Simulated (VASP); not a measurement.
# AgBr: convergence, molecular dynamics at constant energy

AgBr, Fm-3m (no. 225), 8 atoms in the cell. LDA, molecular dynamics; PAW potentials Ag, Br (LDA set). VASP 6.6.1.

Wanted: spread of the conserved energy within 0.5 meV/atom; rise of the mean potential energy above the start within 2 meV/atom; mean pressure within 0.5 GPa.

Ensemble: NVE; Starting temperature (K): 600.

POSCAR:
```
AgBr
1.0
    5.7403000000      0.0000000000      0.0000000000
    0.0000000000      5.7403000000      0.0000000000
    0.0000000000      0.0000000000      5.7403000000
Ag Br
4 4
Direct
    0.0000000000      0.0000000000      0.0000000000
    0.0000000000      0.5000000000      0.5000000000
    0.5000000000      0.0000000000      0.5000000000
    0.5000000000      0.5000000000      0.0000000000
    0.5000000000      0.0000000000      0.0000000000
    0.5000000000      0.5000000000      0.5000000000
    0.0000000000      0.0000000000      0.5000000000
    0.0000000000      0.5000000000      0.0000000000
```

The series start from Time step (fs): 3; Cutoff (eV): 250; Precision and projection: Accurate, reciprocal space; k mesh: 2 × 2 × 2, shifted. Each series keeps the choices made before it, and each single choice may use up half of a tolerance.

## Time step (fs)

| Time step (fs) | Spread of the conserved energy (meV/atom) | Rise of the mean potential energy above the start (meV/atom) | Mean pressure (GPa) | Time (s) |
|---|---|---|---|---|
| 9 | 0.17 | 19.8 | -4.12 | 14 |
| 6 | 0.10 | 20.5 | -4.12 | 20 |
| 4.5 | 0.07 | 20.9 | -4.12 | 22 |
| 3 | 0.06 | 20.9 | -4.13 | 35 |
| 1.5 (reference) | 0.08 | 21.1 | -4.13 | 60 |

Chosen: 6, the loosest value from which every tighter one stays within half of the tolerance.

## Cutoff (eV)

| Cutoff (eV) | Spread of the conserved energy (meV/atom) | Rise of the mean potential energy above the start (meV/atom) | Mean pressure (GPa) | Time (s) |
|---|---|---|---|---|
| 190 | 0.08 | 16.2 | -34.46 | 18 |
| 230 | 0.09 | 20.8 | -7.73 | 14 |
| 250 | 0.10 | 20.5 | -4.12 | 20 |
| 290 | 0.10 | 20.5 | -3.07 | 18 |
| 330 | 0.10 | 20.5 | -3.41 | 25 |
| 370 (reference) | 0.10 | 20.4 | -3.39 | 26 |

Chosen: 330.

## Precision and projection

| Precision and projection | Spread of the conserved energy (meV/atom) | Rise of the mean potential energy above the start (meV/atom) | Mean pressure (GPa) | Time (s) |
|---|---|---|---|---|
| Accurate, reciprocal space | 0.10 | 20.5 | -3.41 | 25 |
| Accurate, Auto | 0.18 | 20.7 | -3.41 | 29 |
| Normal, Auto | 0.11 | 20.8 | -3.43 | 16 |
| Single, Auto | 0.12 | 20.4 | -3.42 | 20 |
| Low, On | 50.05 | 41.9 | -3.53 | 14 |

Chosen: Normal, Auto, the fastest of those that stay within half of the tolerance.

## k mesh

| k mesh | Spread of the conserved energy (meV/atom) | Rise of the mean potential energy above the start (meV/atom) | Mean pressure (GPa) | Time (s) |
|---|---|---|---|---|
| 1 × 1 × 1 | 0.31 | 14.6 | -7.88 | 7.7 |
| 2 × 2 × 2, shifted | 0.11 | 20.8 | -3.43 | 16 |
| 3 × 3 × 3, Γ-centred | 0.13 | 19.9 | -3.55 | 39 |
| 4 × 4 × 4, shifted (reference) | 0.13 | 19.9 | -3.57 | 69 |

Chosen: 2 × 2 × 2, shifted.

## All choices together

| Input | Spread of the conserved energy (meV/atom) | Rise of the mean potential energy above the start (meV/atom) | Mean pressure (GPa) | Time (s) |
|---|---|---|---|---|
| default tags, one k point, 3 fs step (naive) | 0.06 | 23.8 | -9.66 | 11 |
| chosen settings | 0.11 | 20.8 | -3.43 | 16 |
| reference settings throughout | 0.08 | 20.0 | -3.54 | 382 |

The tolerance is met.

## The input

INCAR:
```
GGA = CA ; PREC = Normal
ENCUT = 330 ; EDIFF = 1E-5
NELMIN = 4 ; NELM = 60
ALGO = Normal ; LREAL = Auto
LASPH = True ; ISMEAR = 0
SIGMA = 0.05 ; ISYM = 0
LWAVE = False ; LCHARG = False
IBRION = 0 ; NSW = 20
POTIM = 6.0 ; TEBEG = 600
MDALGO = 1 ; ANDERSEN_PROB = 0.0
ISIF = 2 ; RANDOM_SEED = 543201 0 0
KPAR = 4
```

KPOINTS:
```
Automatic mesh
0
Monkhorst-Pack
  2 2 2
  0 0 0
```

Commands:
```
cat potpaw_LDA.64/Ag/POTCAR potpaw_LDA.64/Br/POTCAR > POTCAR
mpirun -np 4 vasp_std > vasp.out
```

Limits: 120 fs of 8 atoms are too short for converged averages; so short a run can't show a slow drift of the energy.

The chosen input took VASP 6.6.1 16 s on 4 cores (Intel Xeon 6975P-C (Granite Rapids)), a shared host.

## An input that fails: no time step given

VASP's message: Fatal error! IBRION=0, but no entry for POTIM on file INCAR. MUST be specified!.

Changes against the starting input:
```
- POTIM = 3.0
```
